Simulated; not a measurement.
**TiAs: the effect of functional**

Crystal: TiAs.

```
CELL_PARAMETERS angstrom
3.60506 0.00000 0.00000
-1.80253 3.12207 0.00000
0.00000 0.00000 5.90070
ATOMIC_POSITIONS crystal
As 0.33333 0.66667 0.25000
As 0.66667 0.33333 0.75000
Ti 0.00000 0.00000 0.00000
Ti 0.00000 0.00000 0.50000
```

The cell is a database's computed one.

The cell isn't the ideal one: volume scaled by 0.94.

Alike in all runs:

```yaml
Program: an electronic-structure code
Task: single point
Potentials_or_basis: all-electron LAPW, scalar-relativistic
Cutoff: 256 eV (chosen from the basis error)
Basis_error_allowed: 0.002 eV/atom
k_mesh: 8 × 8 × 5
Occupations: fermi-dirac, width 0.05 eV
Spin: no spin polarisation
```

One run gave: pressure 0.9 GPa. Which functional did it use?
A. r2SCAN
B. PBEsol
C. LDA

C.

```tsv
functional	pressure (GPa)
LDA	0.9
PBEsol	4.6
r2SCAN	8.7
```

Cost: 3 timed runs behind this (inputs of 4 atoms) needed 9.3 to 14 s of wall time each, on 2 threads of Arm Neoverse V1 or Arm Neoverse V2. The hosts were shared with other jobs. The program was a development build.
